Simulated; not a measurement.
**GaAs: lattice vibrations**

How does the lattice vibrate, and how do the modes shift with volume? Displacements sample a 2×2×2 mesh. Runs: reference run (LAPW); volume scaled by 0.985 (LAPW); volume scaled by 1.015 (LAPW); mode Grüneisen parameters (LAPW). Companion runs by PAW are cited.

Computed with an electronic-structure code (DFT PBEsol, all-electron LAPW, scalar-relativistic unless said, unless a step's input says otherwise).

2 further runs of the same task are left out: 2 that didn't finish.

## 1. The starting structure

It takes space group F-43m (No. 216, cubic). The conventional cell has a = 5.658 Å, b = 5.658 Å, c = 5.658 Å, α = 90.00°, β = 90.00°, γ = 90.00°. Around Ga (site symmetry -43m) lie 4 As at 2.45 Å. As (site symmetry -43m) has 4 Ga at 2.45 Å as nearest neighbours.

Structure file:

```cif
data_structure
_symmetry_space_group_name_H-M 'F-43m'
_symmetry_Int_Tables_number 216
_cell_length_a 5.6584
_cell_length_b 5.6584
_cell_length_c 5.6584
_cell_angle_alpha 90.000
_cell_angle_beta 90.000
_cell_angle_gamma 90.000
_cell_volume 181.17
loop_
_atom_site_label
_atom_site_type_symbol
_atom_site_symmetry_multiplicity
_atom_site_Wyckoff_symbol
_atom_site_fract_x
_atom_site_fract_y
_atom_site_fract_z
_atom_site_occupancy
Ga1 Ga 4 a 0.00000 0.00000 0.00000 1
As1 As 4 c 0.25000 0.25000 0.25000 1
```

Cartesian axes are those of the input's lattice vectors. The structure goes back to a database entry.

## 2. Reference run, LAPW

Input file input.yaml:

```yaml
crystal:
  lattice:
    - [0.0, 2.82920034795, 2.82920034795]
    - [2.82920034795, 0.0, 2.82920034795]
    - [2.82920034795, 2.82920034795, 0.0]
  atoms:
    - { symbol: Ga, position: [0.0, 0.0, 0.0] }
    - { symbol: As, position: [0.75, 0.75, 0.75] }
kpoints:
  mp_grid: { grid: [8, 8, 8] }
scf:
  occupations: { method: fixed }
hamiltonian:
  xc: pbesol
  pseudopotentials: { kind: all_electron, lapw: { basis_error: 0.001 } }
phonons:
  qmesh: [2, 2, 2]
  qpath:
    path:
      - [0.0, 0.0, 0.0]
      - [-0.5, -0.5, 0.0]
      - [-0.375, -0.375, 0.25]
      - [-0.375, 0.0, 0.375]
      - [0.0, 0.0, 0.0]
      - [0.0, 0.0, 0.5]
      - [-0.5, -0.25, 0.25]
      - [-0.5, -0.5, 0.0]
    npoints: 6
  temperatures: { t_min: 0, t_max: 1000, t_step: 100 }
```

On the command line:

```sh
$ dft run input.yaml --threads 1 --pin off --max-ram 3072MiB --backend cpu --events-out ev --progress --plain --runs-dir out
```

The log of the run:

```text
LAPW: plane waves up to 9.453 Å⁻¹, error target 1.0e-3 eV per atom; small_component_spin mean_spin; Ga in spheres of 1.197 Å, 21 of its electrons in bands, Dirac shells []; As in spheres of 1.180 Å, 23 of its electrons in bands, Dirac shells [] (how accurate: hamiltonian.pseudopotentials.lapw.basis_error, Limitations)
Engine: dft
Pseudopotentials: kind: all_electron
Pseudopotential: Ga, LAPW, valence charge 21, lapw/all_electron/scalar/gaussian/Ga, Koelling and Harmon's equation, gaussian nucleus
Pseudopotential: As, LAPW, valence charge 23, lapw/all_electron/scalar/gaussian/As, Koelling and Harmon's equation, gaussian nucleus
Functional definition: PBEsol
  exchange = pbesol_x
  correlation = pbesol_c
davidson cushion auto → on  (no smearing: the cushion is to keep the highest requested band from converging to the state above it; pin scf.eigensolver.cushion to override)
Crystal: 4 atoms, lattice volume = 90.584 Å³
Basis set: ecut = 340.47046613618147 eV, 1281 PW (Γ), FFT grids on a1, a2, −a1+a2+a3, exchange–correlation at level 2
Bands: 53, of which v1, the nominal top of the filled ones, is band 44 counted from 1 (43 counted from 0)
Symmetry: 16 space group operations
k-points: 39 of 256 (time reversal used)
Non-local potential: Ga, projectors of the file, none
Non-local potential: As, projectors of the file, none
Initial density: superposition of atomic densities (chi_scale 0.1, normalization cell, long waves kept (reshape's long-wave potential 0.00 eV rms))
Initial wavefunctions: plane waves of lowest kinetic energy (no species holds an atomic orbital)
Functional: x = pbesol(κ = 0.804, μ = 0.12345679012345678), c = pbesol(β = 0.046)
iter 1 solved again at ethr=1.22e-3 eV; its pass at ethr=1.00e-1 eV (dr2=1.07e0 eV) is discarded
SCF iter   1: F=—  HF=-228683.376785 eV  |F-HF|=—  |Δ(HF+E_count)|=         —  Δρ=3.03e-2  dr2=1.08e0  ethr=1.22e-3  ⟨swp⟩=2.0  Hψ=12731  notcnv=0
preconditioner: auto → Resta (q_TF=auto, 2.715 Å⁻¹)  ε∞=3.3  [insulator: Δε(μ)=0.651 eV  Ē_g=15.448 eV  n_scr=28 (ndim 8)  ℏωp=23.4 eV  f_vac=0.115  ε∞_Penn≈3.3]
SCF iter   2: F=—  HF=-228683.100205 eV  |F-HF|=—  |Δ(HF+E_count)|=   2.77e-1  Δρ=1.68e-2  dr2=3.23e-1  ethr=1.22e-3  ⟨swp⟩=2.0  Hψ=6070  notcnv=0  defer=1
SCF iter   3: F=—  HF=-228683.048781 eV  |F-HF|=—  |Δ(HF+E_count)|=   5.14e-2  Δρ=7.14e-3  dr2=6.50e-2  ethr=3.67e-4  ⟨swp⟩=2.0  Hψ=6065  notcnv=0
SCF iter   4: F=—  HF=-228683.012536 eV  |F-HF|=—  |Δ(HF+E_count)|=   3.62e-2  Δρ=2.39e-3  dr2=9.42e-3  ethr=7.38e-5  ⟨swp⟩=2.2  Hψ=6082  notcnv=0
iter 5 solved again at ethr=6.10e-7 eV; its pass at ethr=1.07e-5 eV (dr2=5.37e-4 eV) is discarded
SCF iter   5: F=—  HF=-228683.012023 eV  |F-HF|=—  |Δ(HF+E_count)|=         —  Δρ=6.16e-4  dr2=5.36e-4  ethr=6.10e-7  ⟨swp⟩=2.0  Hψ=10930  notcnv=0
the basis was enlarged: its passes take 121.2 KiB over the memory plan, 1 of 1 planned eigensolver slots
SCF iter   6: F=—  HF=-228683.012493 eV  |F-HF|=—  |Δ(HF+E_count)|=   4.70e-4  Δρ=2.31e-4  dr2=5.49e-5  ethr=6.09e-7  ⟨swp⟩=3.0  Hψ=6706  notcnv=0
SCF iter   7: F=—  HF=-228683.012462 eV  |F-HF|=—  |Δ(HF+E_count)|=   3.11e-5  Δρ=7.52e-5  dr2=4.83e-6  ethr=6.24e-8  ⟨swp⟩=3.1  Hψ=6662  notcnv=0
SCF iter   8: F=—  HF=-228683.012474 eV  |F-HF|=—  |Δ(HF+E_count)|=   1.18e-5  Δρ=1.60e-5  dr2=2.68e-7  ethr=5.49e-9  ⟨swp⟩=3.7  Hψ=6776  notcnv=0
[... 2 lines left out ...]
SCF 1 converged in 10 iterations: F = -228683.012474 eV  dr2 = 4.15e-10
Symmetry: 1 space group operations
k-points: 132 of 256 (time reversal used)
Initial density: handed on by an earlier stage of this run
Initial wavefunctions: plane waves of lowest kinetic energy (no species holds an atomic orbital; no wavefunctions were taken with the density)
[... 2 lines left out ...]
preconditioner: auto → Resta (q_TF=auto, 2.715 Å⁻¹)  ε∞=3.2  [insulator: Δε(μ)=0.411 eV  Ē_g=15.841 eV  n_scr=28 (ndim 8)  ℏωp=23.4 eV  f_vac=0.192  ε∞_Penn≈3.2]
[... 7 lines left out ...]
SCF 2 converged in 7 iterations: F = -228683.012005 eV  dr2 = 4.38e-10
[... 9 lines left out ...]
SCF 3 converged in 7 iterations: F = -228683.011969 eV  dr2 = 3.01e-10
Basis set: ecut = 340.47046613618147 eV, 1273 PW (Γ), FFT grids on a1, a2, −a2+a3, exchange–correlation at level 2
Symmetry: 12 space group operations
k-points: 35 of 256 (time reversal used)
[... 2 lines left out ...]
preconditioner: auto → Resta (q_TF=auto, 2.715 Å⁻¹)  ε∞=3.3  [insulator: Δε(μ)=0.651 eV  Ē_g=15.444 eV  n_scr=28 (ndim 8)  ℏωp=23.4 eV  f_vac=0.117  ε∞_Penn≈3.3]
[... 5 lines left out ...]
the basis was enlarged: its passes take 121.2 KiB over the memory plan, 1 of 1 planned eigensolver slots
[... 5 lines left out ...]
SCF 4 converged in 10 iterations: F = -228683.012474 eV  dr2 = 4.16e-10
Symmetry: 2 space group operations
k-points: 78 of 256 (time reversal used)
[... 2 lines left out ...]
preconditioner: auto → Resta (q_TF=auto, 2.715 Å⁻¹)  ε∞=3.2  [insulator: Δε(μ)=0.411 eV  Ē_g=15.837 eV  n_scr=28 (ndim 8)  ℏωp=23.4 eV  f_vac=0.191  ε∞_Penn≈3.2]
[... 8 lines left out ...]
SCF 5 converged in 8 iterations: F = -228683.012000 eV  dr2 = 4.29e-11
[... 2 lines left out ...]
preconditioner: auto → Resta (q_TF=auto, 2.715 Å⁻¹)  ε∞=3.2  [insulator: Δε(μ)=0.411 eV  Ē_g=15.837 eV  n_scr=28 (ndim 8)  ℏωp=23.4 eV  f_vac=0.192  ε∞_Penn≈3.2]
[... 8 lines left out ...]
SCF 6 converged in 8 iterations: F = -228683.012000 eV  dr2 = 4.27e-11
[... 10 lines left out ...]
SCF 7 converged in 8 iterations: F = -228683.011978 eV  dr2 = 9.28e-11
iter 1 solved again at ethr=2.56e-7 eV; its pass at ethr=1.00e-1 eV (dr2=2.25e-4 eV) is discarded
SCF iter   1: F=—  HF=-228683.012037 eV  |F-HF|=—  |Δ(HF+E_count)|=         —  Δρ=3.50e-4  dr2=2.00e-4  ethr=2.56e-7  ⟨swp⟩=5.0  Hψ=33314  notcnv=0
SCF iter   2: F=—  HF=-228683.011988 eV  |F-HF|=—  |Δ(HF+E_count)|=   4.93e-5  Δρ=1.81e-4  dr2=3.85e-5  ethr=2.28e-7  ⟨swp⟩=3.0  Hψ=12399  notcnv=0
iter 3 solved again at ethr=2.58e-9 eV; its pass at ethr=4.37e-8 eV (dr2=2.27e-6 eV) is discarded
SCF iter   3: F=—  HF=-228683.011978 eV  |F-HF|=—  |Δ(HF+E_count)|=   9.84e-6  Δρ=4.70e-5  dr2=2.27e-6  ethr=2.58e-9  ⟨swp⟩=2.0  Hψ=21711  notcnv=0
SCF iter   4: F=—  HF=-228683.011978 eV  |F-HF|=—  |Δ(HF+E_count)|=   1.22e-7  Δρ=9.87e-6  dr2=1.19e-7  ethr=2.58e-9  ⟨swp⟩=3.0  Hψ=12547  notcnv=0
SCF iter   5: F=—  HF=-228683.011978 eV  |F-HF|=—  |Δ(HF+E_count)|=   1.32e-7  Δρ=4.74e-6  dr2=2.94e-8  ethr=1.35e-10  ⟨swp⟩=3.0  Hψ=12712  notcnv=0
SCF iter   6: F=—  HF=-228683.011978 eV  |F-HF|=—  |Δ(HF+E_count)|=   6.08e-9  Δρ=2.23e-6  dr2=5.69e-9  ethr=3.34e-11  ⟨swp⟩=3.0  Hψ=12874  notcnv=0
SCF iter   7: F=—  HF=-228683.011978 eV  |F-HF|=—  |Δ(HF+E_count)|=   1.40e-9  Δρ=1.07e-6  dr2=1.29e-9  ethr=6.61e-12 (applied; sched 6.47e-12)  ⟨swp⟩=3.0  Hψ=12997  notcnv=0
SCF iter   8: F=-228683.011978 eV  HF=-228683.011978 eV  |F-HF|=1.46e-10  |Δ(HF+E_count)|=   1.22e-9  Δρ=2.85e-7  dr2=9.87e-11  ethr=6.50e-12 (applied; sched 1.47e-12)  ⟨swp⟩=3.0  Hψ=12701  notcnv=0
SCF 8 converged in 8 iterations: F = -228683.011978 eV  dr2 = 9.87e-11
SCF converged after 10 iterations
Free energy (F): -228683.012474 eV
Harris-Foulkes:  -228683.012474 eV  (|F-HF|=3.49e-10)
Internal energy: -228683.012474 eV  (E = F + TS)
E sigma→0 (E₀):  -228683.012474 eV
Fermi energy:    9.188319 eV
--- Per-component energies (eV) ---
  E_band       = -4249.178628
  E_kinetic    = 233481.845199
  E_xc         = -8515.334035
  E_electrostatic = -453649.523638  (all electrons and nuclei)
  E_smearing   = -0.000000  (= −TS)
  E_closure    = 0.000000  (closes the sum)
  E_atoms      = -228664.861545  (free atoms, spherical and without spin; not in F)
  Σ components = -228683.012474   (vs F -228683.012474, Δ=0.00e0)
  Basis errors (estimates in eV, not in F): energy 4.4e-4 per atom: plane waves 4.0e-4 (2.3e-4 summed), levels above the bands 0.0e0, relativity 1.3e-8, radial functions 3.9e-5, core shells 9.8e-11; eigenvalues (radial functions only) 4.2e-7; not estimated: angular momenta, meshes, grids; target (lapw.basis_error) 1.0e-3; muffin-tin radii Ga 1.197 Å, As 1.180 Å
--- Forces (eV/Å), atoms counted from 1 ---
  atom   1  Ga     0.00000000     0.00000000    -0.00000000
  atom   2  As     0.00000000     0.00000000     0.00000000
  atom   3  Ga     0.00000000     0.00000000    -0.00000000
  atom   4  As     0.00000000     0.00000000     0.00000000
  max |Σ_I F_I| component: 1.04e-17 eV/Å
--- Band table (eV; the first three rows and the last of 39) ---
  k-point 0: bands = ["-175.1563", "-175.1563", "-134.0564", "-134.0564", "-118.7171", "-118.7171", "-118.7171", "-118.7171", "-118.7171", "-118.7171", "-84.9585", "-84.9585", "-84.9585", "-84.9585", "-84.9585", "-84.9585", "-25.9759", "-25.9750", "-25.9750", "-25.9750", "-25.9732", "-25.9732", "-25.9657", "-25.9652", "-25.9652", "-25.9642", "-5.6962", "-5.5833", "-5.5833", "-5.5833", "-5.5338", "-5.5338", "-5.5309", "-5.5048", "-5.5048", "-5.4925", "-3.5459", "-1.0447", "2.3626", "6.5053", "6.5053", "9.1883", "9.1883", "9.1883", "9.6162", "10.5491", "10.7708", "12.8890", "12.8890", "12.8890", "16.5844", "19.3009", "19.3009"]
  k-point 1: bands = ["-175.1563", "-175.1563", "-134.0564", "-134.0564", "-118.7171", "-118.7171", "-118.7171", "-118.7171", "-118.7171", "-118.7171", "-84.9585", "-84.9585", "-84.9585", "-84.9585", "-84.9585", "-84.9585", "-25.9757", "-25.9751", "-25.9747", "-25.9747", "-25.9735", "-25.9735", "-25.9656", "-25.9652", "-25.9650", "-25.9644", "-5.6832", "-5.6049", "-5.5764", "-5.5764", "-5.5414", "-5.5414", "-5.5266", "-5.5078", "-5.5030", "-5.4943", "-3.3024", "-1.6581", "3.2661", "6.7621", "6.7621", "7.1682", "8.5280", "8.5280", "10.5635", "11.3981", "11.4959", "12.2163", "13.8499", "13.8499", "17.1352", "17.8784", "17.8784"]
  k-point 2: bands = ["-175.1563", "-175.1563", "-134.0564", "-134.0564", "-118.7171", "-118.7171", "-118.7171", "-118.7171", "-118.7171", "-118.7171", "-84.9585", "-84.9585", "-84.9585", "-84.9585", "-84.9585", "-84.9585", "-25.9754", "-25.9754", "-25.9741", "-25.9741", "-25.9741", "-25.9741", "-25.9654", "-25.9654", "-25.9647", "-25.9647", "-5.6479", "-5.6479", "-5.5592", "-5.5592", "-5.5592", "-5.5592", "-5.5166", "-5.5166", "-5.4986", "-5.4986", "-2.6181", "-2.6181", "5.0797", "5.0797", "7.4935", "7.4935", "7.4935", "7.4935", "11.0971", "11.0971", "12.3802", "12.3802", "15.7608", "15.7608", "15.7608", "15.7608", "16.5314"]
  k-point 38: bands = ["-175.1563", "-175.1563", "-134.0564", "-134.0564", "-118.7171", "-118.7171", "-118.7171", "-118.7171", "-118.7171", "-118.7171", "-84.9585", "-84.9585", "-84.9585", "-84.9585", "-84.9585", "-84.9585", "-25.9748", "-25.9748", "-25.9744", "-25.9744", "-25.9732", "-25.9732", "-25.9653", "-25.9653", "-25.9646", "-25.9646", "-5.6835", "-5.6835", "-5.5520", "-5.5520", "-5.5391", "-5.5391", "-5.5155", "-5.5155", "-5.5012", "-5.5012", "-0.9864", "-0.9864", "2.5519", "2.5519", "5.6326", "5.6326", "5.8241", "5.8241", "13.7731", "13.7731", "13.8173", "13.8173", "14.5292", "14.5292", "15.1404", "15.1404", "20.1673"]
--- Phonons: 6 displaced members + 2 references (amplitude of the first 0.01 Å, Σ member SCF iterations 46) ---
  ASR residual: 3.693e-4 → 0.000e0 eV/Å²; symmetrization residual: 4.568e-5 eV/Å²
  largest component of a force at the reference: 7.4e-18 eV/Å
  ASR residual per site (eV/Å²): 1.80e-5 3.69e-4
  Γ frequencies (cm⁻¹): 0.00 0.00 0.00 262.75 262.75 262.75
--- Phonons (by wavevector): 3 wavevectors in 2 supercells ---
  supercell 1 (2 cells, vectors [1, 0, 0], [0, 1, -1], [0, 0, 2] in multiples of the cell's): 2 displaced members by 0.01 Å; free energy -228683.012474 eV; taken off its force constants: by the sum rule 3.7e-4, by the symmetrisation 4.4e-5 eV/Å²
  symmetry images taken by strict's conditions (phonons.symmetry_images: auto; settled by no image being taken that strict refuses)
  supercell 2 (2 cells, vectors [1, 0, 0], [0, 1, 0], [0, 0, 2] in multiples of the cell's): 4 displaced members by 0.01 Å; free energy -228683.012474 eV; taken off its force constants: by the sum rule 1.4e-4, by the symmetrisation 4.6e-5 eV/Å²; Γ matrix within 1.4e-3 eV/Å² of supercell 1's
  symmetry images taken by strict's conditions (phonons.symmetry_images: auto; settled by no image being taken that strict refuses)
  q = [0.0000, 0.0000, 0.0000] (star 1, supercell 1; hermiticity 0.00e0, symmetrization 4.54e-5): -0.00 -0.00 0.00 262.75 262.75 262.75
  q = [0.0000, 0.0000, -0.5000] (star 4, supercell 2; hermiticity 1.74e-16, symmetrization 4.03e-16): 57.92 57.92 201.81 230.92 255.28 255.28
  q = [0.0000, -0.5000, -0.5000] (star 3, supercell 1; hermiticity 9.80e-17, symmetrization 3.10e-16): 73.14 73.14 215.45 231.59 247.01 247.01
  joined force constants: q→R imaginary residual 4.59e-17
  density of states and harmonic sums: on the 20×20×20 q-mesh, interpolated from the force constants of a 2×2×2 supercell (no non-analytic term)
  largest difference from the sums on the solved wave vectors: F 6.72e-2 eV, S 9.95e-5 and C_V 3.23e-5 eV/K
  zero-point energy: 0.066010 eV/cell   skipped modes (ω ≤ 0): 3   left out of the sums: 6.25e-5 of the cell's modes: C_V's classical limit lies that fraction below 3 k_B per atom; for a crystal, a wire or a layer, F and S can be off by more, and a phonons.interpolated_qmesh denser along its periods is the remedy for the sampling
```

Run time: 16 min. Hardware: 1 thread of Intel Xeon Platinum 8488C (Sapphire Rapids), shared host; peak memory 1.3 GiB.

Wavenumbers in cm⁻¹ (negative: unstable):

| q | modes |
| --- | --- |
| Γ | 0.0 0.0 0.0 262.8 262.8 262.8 |
| L | 57.9 57.9 201.8 230.9 255.3 255.3 |
| X | 73.1 73.1 215.4 231.6 247.0 247.0 |

| T (K) | F (eV/cell) | S (k_B/atom) | C_V (k_B/atom) |
| --- | --- | --- | --- |
| 0 | 0.0660 | 0.00 | 0.00 |
| 100 | 0.0561 | 1.42 | 1.78 |
| 200 | 0.0176 | 2.96 | 2.57 |
| 300 | -0.0433 | 4.05 | 2.79 |
| 400 | -0.1205 | 4.87 | 2.88 |
| 500 | -0.2102 | 5.52 | 2.92 |
| 600 | -0.3101 | 6.05 | 2.95 |
| 700 | -0.4184 | 6.51 | 2.96 |
| 800 | -0.5341 | 6.90 | 2.97 |
| 900 | -0.6561 | 7.25 | 2.98 |
| 1000 | -0.7839 | 7.57 | 2.98 |

## 3. Volume scaled by 0.985, LAPW

Changes to input.yaml since step 2:

```diff
@@ -2,5 +2,5 @@
   lattice:
-    - [0.0, 2.82920034795, 2.82920034795]
-    - [2.82920034795, 0.0, 2.82920034795]
-    - [2.82920034795, 2.82920034795, 0.0]
+    - [0.0, 2.81498302083, 2.81498302083]
+    - [2.81498302083, 0.0, 2.81498302083]
+    - [2.81498302083, 2.81498302083, 0.0]
   atoms:
```

On the command line:

```sh
$ dft run input.yaml --threads 1 --pin off --max-ram 3072MiB --backend cpu --events-out ev --progress --plain --runs-dir out
```

The log of the run, shortened:

```text
LAPW: plane waves up to 9.513 Å⁻¹, error target 1.0e-3 eV per atom; small_component_spin mean_spin; Ga in spheres of 1.190 Å, 21 of its electrons in bands, Dirac shells []; As in spheres of 1.174 Å, 23 of its electrons in bands, Dirac shells [] (how accurate: [...]
[... 4 set-up lines as earlier in the session ...]
[...]
davidson cushion auto → on  (no smearing: the cushion is to keep the highest requested band from converging to the state above it; pin scf.eigensolver.cushion to override)
Crystal: 4 atoms, lattice volume = 89.225 Å³
[...]
  symmetry images taken by strict's conditions (phonons.symmetry_images: auto; settled by no image being taken that strict refuses)
  q = [0.0000, 0.0000, 0.0000] (star 1, supercell 1; hermiticity 3.75e-17, symmetrization 4.80e-5): -0.00 -0.00 -0.00 267.61 267.61 267.61
  q = [0.0000, 0.0000, -0.5000] (star 4, supercell 2; hermiticity 1.74e-16, symmetrization 5.17e-16): 56.67 56.67 203.47 236.79 260.91 260.91
  q = [0.0000, -0.5000, -0.5000] (star 3, supercell 1; hermiticity 9.83e-17, symmetrization 3.75e-16): 71.42 71.42 219.47 235.24 253.31 253.31
  joined force constants: q→R imaginary residual 4.71e-17
  density of states and harmonic sums: on the 20×20×20 q-mesh, interpolated from the force constants of a 2×2×2 supercell (no non-analytic term)
  largest difference from the sums on the solved wave vectors: F 6.59e-2 eV, S 9.82e-5 and C_V 3.23e-5 eV/K
[...]
```

It took 17 min on 1 thread of Intel Xeon Platinum 8488C (Sapphire Rapids), shared host; peak memory 1.3 GiB.

Wavenumbers in cm⁻¹ (negative: unstable):

| q | modes |
| --- | --- |
| Γ | 0.0 0.0 0.0 267.6 267.6 267.6 |
| L | 56.7 56.7 203.5 236.8 260.9 260.9 |
| X | 71.4 71.4 219.5 235.2 253.3 253.3 |

## 4. Volume scaled by 1.015, LAPW

Changes to input.yaml since step 3:

```diff
@@ -2,5 +2,5 @@
   lattice:
-    - [0.0, 2.81498302083, 2.81498302083]
-    - [2.81498302083, 0.0, 2.81498302083]
-    - [2.81498302083, 2.81498302083, 0.0]
+    - [0.0, 2.84327620327, 2.84327620327]
+    - [2.84327620327, 0.0, 2.84327620327]
+    - [2.84327620327, 2.84327620327, 0.0]
   atoms:
```

On the command line:

```sh
$ dft run input.yaml --threads 1 --pin off --max-ram 3072MiB --backend cpu --events-out ev --progress --plain --runs-dir out
```

The log of the run, shortened:

```text
LAPW: plane waves up to 9.395 Å⁻¹, error target 1.0e-3 eV per atom; small_component_spin mean_spin; Ga in spheres of 1.203 Å, 21 of its electrons in bands, Dirac shells []; As in spheres of 1.186 Å, 23 of its electrons in bands, Dirac shells [] (how accurate: [...]
[... 4 set-up lines as earlier in the session ...]
[...]
davidson cushion auto → on  (no smearing: the cushion is to keep the highest requested band from converging to the state above it; pin scf.eigensolver.cushion to override)
Crystal: 4 atoms, lattice volume = 91.943 Å³
[...]
  symmetry images taken by strict's conditions (phonons.symmetry_images: auto; settled by no image being taken that strict refuses)
  q = [0.0000, 0.0000, 0.0000] (star 1, supercell 1; hermiticity 0.00e0, symmetrization 4.75e-5): -0.00 0.00 0.00 258.03 258.03 258.03
  q = [0.0000, 0.0000, -0.5000] (star 4, supercell 2; hermiticity 1.74e-16, symmetrization 3.71e-16): 59.02 59.02 200.17 225.23 249.81 249.81
  q = [0.0000, -0.5000, -0.5000] (star 3, supercell 1; hermiticity 9.77e-17, symmetrization 3.20e-16): 74.63 74.63 211.53 228.04 240.88 240.88
  joined force constants: q→R imaginary residual 4.47e-17
  density of states and harmonic sums: on the 20×20×20 q-mesh, interpolated from the force constants of a 2×2×2 supercell (no non-analytic term)
  largest difference from the sums on the solved wave vectors: F 6.84e-2 eV, S 1.01e-4 and C_V 3.23e-5 eV/K
[...]
```

Run time: 17 min. Hardware: 1 thread of Intel Xeon Platinum 8488C (Sapphire Rapids), shared host; peak memory 1.3 GiB.

Wavenumbers in cm⁻¹ (negative: unstable):

| q | modes |
| --- | --- |
| Γ | 0.0 0.0 0.0 258.0 258.0 258.0 |
| L | 59.0 59.0 200.2 225.2 249.8 249.8 |
| X | 74.6 74.6 211.5 228.0 240.9 240.9 |

## 5. Mode Grüneisen parameters, LAPW

These follow from the three phonon runs above, mode by mode: γ = −d ln ω / d ln V.

| q | wavenumber (cm⁻¹) | γ |
| --- | --- | --- |
| Γ | 262.8 ×3 | 1.22 |
| L | 57.9 ×2 | -1.35 |
| L | 201.8 | 0.55 |
| L | 230.9 | 1.67 |
| L | 255.3 ×2 | 1.45 |
| X | 73.1 ×2 | -1.46 |
| X | 215.4 | 1.23 |
| X | 231.6 | 1.04 |
| X | 247.0 ×2 | 1.68 |

## 6. All runs together

PAW rows come from companion runs at the same settings.

| run | volume (Å³/atom) | lowest on the mesh (cm⁻¹) | highest on the mesh, without the LO shift (cm⁻¹) | zero-point energy (meV/atom) |
| --- | --- | --- | --- | --- |
| reference run, LAPW | 22.646 | 0.0 | 262.8 | 33.0 |
| volume scaled by 0.985, LAPW | 22.306 | 0.0 | 267.6 | 33.5 |
| volume scaled by 1.015, LAPW | 22.986 | 0.0 | 258.0 | 32.5 |
| reference run, PAW | 22.646 | 0.0 | 262.8 | 33.1 |
| volume scaled by 0.985, PAW | 22.306 | 0.0 | 267.7 | 33.6 |
| volume scaled by 1.015, PAW | 22.986 | 0.0 | 258.1 | 32.5 |
| linear response at the zone centre with the field response, PAW | 22.646 | 0.0 | 262.8 | – |

Optical modes at Γ (point group -43m), without the LO shift:

| cm⁻¹ | modes | symmetry | active in | moves most |
| --- | --- | --- | --- | --- |
| 262.8 | 3 | T2 | infrared and Raman | Ga |

## 7. Results

```
                                             quantity          value
highest mode on the mesh, without the LO shift (LAPW)       263 cm⁻¹
                                   optical modes at Γ  263 (T2) cm⁻¹
             mean Grüneisen parameter at 300 K (LAPW)           0.41
```

What this shows: No mode on the mesh is unstable; the highest lies at 263 cm⁻¹ by LAPW. Weighted by heat capacity at 300 K the mean Grüneisen parameter of the sampled modes is 0.41, which points to expansion on heating. Some modes have negative γ and soften under compression. PAW differs from LAPW by at most 0.1 cm⁻¹. Each set of modes is computed in the harmonic approximation.
